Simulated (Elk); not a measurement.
# AgRh (P-6m2) in Elk: settings compared, part 2 of 2

Elk 11.2.3 (patched build). The steps go on from the part before.

**4. Band structure, PBE**

Input file elk.in:

```
tasks
  0
  21

xctype
  20

rgkmax
  8.0

gmaxvr
  14.0

lmaxapw
  10

lmaxo
  10

nrmtscf
  1.5

nempty
  8

epspot
  1e-06

epsengy
  1e-05

maxscl
  120

stype
  3

swidth
  0.001837466

tforce
  .true.

plot1d
  8 80
  0.0 0.0 0.0
  0.5 0.0 0.0
  0.3333333333 0.3333333333 0.0
  0.0 0.0 0.0
  0.0 0.0 0.5
  0.5 0.0 0.5
  0.3333333333 0.3333333333 0.5
  0.0 0.0 0.5

sppath
  './'

avec
  5.24888098461 0.00000000000 0.00000000000
  -2.62444049231 4.54566427416 0.00000000000
  0.00000000000 0.00000000000 9.08694082233

atoms
  2
  'Ag.in'
  1
  0.0000000000 0.0000000000 0.5000000000   0.000 0.000 0.000
  'Rh.in'
  1
  0.6666666667 0.3333333333 0.0000000000   0.000 0.000 0.000

ngridk
  11 11 6
```

Input file Ag.in:

```
 'Ag'                                       : spsymb
 'silver'                                   : spname
  -47.0000                                  : spzn
   196631.6998                              : spmass
  0.291730E-06    2.4600    45.2731    600    : rminsp, rmt, rmaxsp, nrmt
  15                                        : nstsp
   1   0   1   2.00000  T                   : nsp, lsp, ksp, occsp, spcore
   2   0   1   2.00000  T
   2   1   1   2.00000  T
   2   1   2   4.00000  T
   3   0   1   2.00000  T
   3   1   1   2.00000  T
   3   1   2   4.00000  T
   3   2   2   4.00000  T
   3   2   3   6.00000  T
   4   0   1   2.00000  F
   4   1   1   2.00000  F
   4   1   2   4.00000  F
   4   2   2   4.00000  F
   4   2   3   6.00000  F
   5   0   1   1.00000  F
   1                                        : apword
    0.1500   0  F                           : apwe0, apwdm, apwve
   0                                        : nlx
   6                                        : nlorb
   0   2                                    : lorbl, lorbord
    0.1500   0  F                           : lorbe0, lorbdm, lorbve
    0.1500   1  F
   1   2                                    : lorbl, lorbord
    0.1500   0  F                           : lorbe0, lorbdm, lorbve
    0.1500   1  F
   2   2                                    : lorbl, lorbord
    0.1500   0  F                           : lorbe0, lorbdm, lorbve
    0.1500   1  F
   0   2                                    : lorbl, lorbord
    0.1500   0  F                           : lorbe0, lorbdm, lorbve
   -3.4920   0  T
   1   2                                    : lorbl, lorbord
    0.1500   0  F                           : lorbe0, lorbdm, lorbve
   -2.0961   0  T
   2   2                                    : lorbl, lorbord
    0.1500   0  F                           : lorbe0, lorbdm, lorbve
   -0.2735   0  T
```

Input file Rh.in:

```
 'Rh'                                       : spsymb
 'rhodium'                                  : spname
  -45.0000                                  : spzn
   187585.2511                              : spmass
  0.298142E-06    2.4600    45.1320    600    : rminsp, rmt, rmaxsp, nrmt
  15                                        : nstsp
   1   0   1   2.00000  T                   : nsp, lsp, ksp, occsp, spcore
   2   0   1   2.00000  T
   2   1   1   2.00000  T
   2   1   2   4.00000  T
   3   0   1   2.00000  T
   3   1   1   2.00000  T
   3   1   2   4.00000  T
   3   2   2   4.00000  T
   3   2   3   6.00000  T
   4   0   1   2.00000  F
   4   1   1   2.00000  F
   4   1   2   4.00000  F
   4   2   2   4.00000  F
   4   2   3   4.00000  F
   5   0   1   1.00000  F
   1                                        : apword
    0.1500   0  F                           : apwe0, apwdm, apwve
   0                                        : nlx
   6                                        : nlorb
   0   2                                    : lorbl, lorbord
    0.1500   0  F                           : lorbe0, lorbdm, lorbve
    0.1500   1  F
   1   2                                    : lorbl, lorbord
    0.1500   0  F                           : lorbe0, lorbdm, lorbve
    0.1500   1  F
   2   2                                    : lorbl, lorbord
    0.1500   0  F                           : lorbe0, lorbdm, lorbve
    0.1500   1  F
   0   2                                    : lorbl, lorbord
    0.1500   0  F                           : lorbe0, lorbdm, lorbve
   -3.0301   0  T
   1   2                                    : lorbl, lorbord
    0.1500   0  F                           : lorbe0, lorbdm, lorbve
   -1.8089   0  T
   2   2                                    : lorbl, lorbord
    0.1500   0  F                           : lorbe0, lorbdm, lorbve
   -0.2190   0  T
```

Potentials or basis: APW+lo.

Launch:

```console
$ OMP_NUM_THREADS=2 elk
```

INFO.OUT:

```text
┌─────────────────────────┐
│ Elk code version 11.2.3 │
└─────────────────────────┘

All units are atomic (Hartree, Bohr, etc.)

┌─────────────────────────────────────────────────┐
│ Ground-state run starting from atomic densities │
└─────────────────────────────────────────────────┘

Lattice vectors :
   5.248880985       0.000000000       0.000000000
  -2.624440492       4.545664274       0.000000000
   0.000000000       0.000000000       9.086940822

Reciprocal lattice vectors :
   1.197052348      0.6911184954      -0.000000000
   0.000000000       1.382236991       0.000000000
   0.000000000      -0.000000000      0.6914522093

Unit cell volume      :    216.8112346
Brillouin zone volume :    1.144083764

Muffin-tin inner radius fraction :   0.1000000000E-01

Nuclei treated as point charges

Species : 1 (Ag)
 parameters loaded from : Ag.in
 name : silver
 nuclear charge    :   -47.00000000
 electronic charge :    47.00000000
 atomic mass :    196631.6998
 muffin-tin radius :    2.460000000
 number of radial points in muffin-tin :    897
 inner part over the whole radius :   0.9876961862E-02
 number on inner part of muffin-tin    :    644
 approximate nuclear radius :   0.8648227117E-04
 number of mesh points to nuclear radius :    335
 atomic positions (lattice), magnetic fields (Cartesian) :
  1 :   0.00000000  0.00000000  0.00000000    0.00000000  0.00000000  0.00000000

Species : 2 (Rh)
 parameters loaded from : Rh.in
 name : rhodium
[... 200 lines left out ...]
 valence                     :    36.00000000
 interstitial                :    2.751788872
 muffin-tins (core leakage)
  species : 1 (Ag)
   atom 1                    :    45.70495045     ( -0.1133952722E-05)
  species : 2 (Rh)
   atom 1                    :    43.54326067     ( -0.1091717529E-05)
 total in muffin-tins        :    89.24821113
 total calculated charge     :    92.00000729
 total charge                :    92.00000000
 error                       :   0.7291227348E-05

RMS change in Kohn-Sham potential (target) :   0.1602545966E-06 (  0.1000000000E-05)
Absolute change in total energy (target)   :   0.9779030734E-05 (  0.1000000000E-04)

Convergence targets achieved

┌──────────────────┐
│ Loop number : 17 │
└──────────────────┘

Energies :
 Fermi                       :     0.29380615020287
 sum of occupied eigenvalues :     -6037.8234547422
 electron kinetic            :      10550.908132759
 core electron kinetic       :      10204.136379397
 Coulomb                     :     -20365.028636326
 Coulomb potential           :     -16212.503851294
 nuclear-nuclear             :     -1281.2830059820
 electron-nuclear            :     -21994.649064308
 Madelung                    :     -12258.776710679
 xc potential                :     -376.22773620742
 exchange                    :     -283.51073419643
 correlation                 :     -4.9210178095895
 electron entropic           :    -0.94361644949652E-03
 total energy                :     -10102.553199189
[... 9 lines left out ...]
Charges :
 core                        :    56.00000000
 valence                     :    36.00000000
 interstitial                :    2.751788284
 muffin-tins (core leakage)
  species : 1 (Ag)
   atom 1                    :    45.70495080     ( -0.1133952178E-05)
  species : 2 (Rh)
   atom 1                    :    43.54326092     ( -0.1091719131E-05)
 total in muffin-tins        :    89.24821172
 total calculated charge     :    92.00000729
 total charge                :    92.00000000
 error                       :   0.7291224350E-05

┌──────────────────────────────┐
│ Self-consistent loop stopped │
└──────────────────────────────┘

Wrote STATE.OUT

Warning : forces can be off the total's slope at a low rgkmax or by a GGA

Forces :
 species :    1 (Ag)
  atom :    1
   Hellmann-Feynman          :     0.00000000    0.00000000    0.00000000
   IBS                       :    -0.00000000   -0.00000000    0.00000000
   total force               :     0.00000000    0.00000000    0.00000000
   total magnitude           :     0.00000000
 species :    2 (Rh)
  atom :    1
   Hellmann-Feynman          :    -0.00000000   -0.00000000    0.00000000
   IBS                       :     0.00000000    0.00000000    0.00000000
   total force               :    -0.00000000   -0.00000000    0.00000000
   total magnitude           :     0.00000000
```

stdout:

```text
┌─────────────────────────────────┐
│ Elk code version 11.2.3 started │
└─────────────────────────────────┘

Info(readinput): the functional depends on the density's gradient
 twice the muffin-tin radial points are taken where nrmtscf is not given

┌──────────────────┐
│ Current task : 0 │
└──────────────────┘

Info(findsymcrys): atomic basis shift (lattice) :
   0.000000000       0.000000000      0.5000000000
See GEOMETRY.OUT for new atomic positions

┌───────────────────┐
│ Current task : 21 │
└───────────────────┘

Info(bandstr):
 Band structure plot written to BAND_Sss_Aaaaa.OUT
 for all species and atoms

 Columns in the file are :
  distance, eigenvalue, total atomic character, l character (l = 0...3)

 Fermi energy is at zero in plot

 Vertex location lines written to BANDLINES.OUT

┌──────────────────┐
│ Elk code stopped │
└──────────────────┘
```

BANDLINES.OUT:

```text
0.000000000      -5.797042935
   0.000000000       3.936829635

  0.6911184954      -5.797042935
  0.6911184954       3.936829635

   1.090135945      -5.797042935
   1.090135945       3.936829635

   1.888170843      -5.797042935
   1.888170843       3.936829635

   2.233896948      -5.797042935
   2.233896948       3.936829635

   2.925015443      -5.797042935
   2.925015443       3.936829635

   3.324032893      -5.797042935
   3.324032893       3.936829635

   4.122067791      -5.797042935
   4.122067791       3.936829635
```

Run time: 54 s. Hardware: 2 threads of AMD EPYC 7R13 (Zen 3), shared host; peak memory 0.13 GiB.

Results:

```yaml
Free_energy: -274904.4772 eV
Band_gap_along_the_path: none (metal or under the smearing width)
Density_of_states_at_the_Fermi_level: 3.07 states/eV per cell
```

Levels at the corners of the path, in eV from the Fermi level:
```
point  band 14  band 15  band 16  band 17  band 18  band 19  band 20  band 21  band 22  band 23
    Γ    -3.05    -3.05    -1.78    -1.78     0.13     0.13     0.17     5.35    17.74    18.29
    M    -2.65    -2.15    -1.59    -0.09     1.12     1.86     4.01     8.48     8.71    11.77
    K    -2.19    -1.85    -1.30    -0.93    -0.53     5.24     5.44     5.66    11.47    11.91
    Γ    -3.05    -3.05    -1.78    -1.78     0.13     0.13     0.17     5.35    17.74    18.29
    A    -3.13    -3.13    -2.46    -1.58    -1.58     0.10     0.10    11.65    12.62    18.03
    L    -2.16    -1.71    -0.58    -0.16     1.13     1.73     2.49     6.50     7.92    15.05
    H    -2.15    -1.96    -1.71    -1.15     0.02     5.50     6.97     7.22     7.94     8.49
    A    -3.13    -3.13    -2.46    -1.58    -1.58     0.10     0.10    11.65    12.62    18.03
```
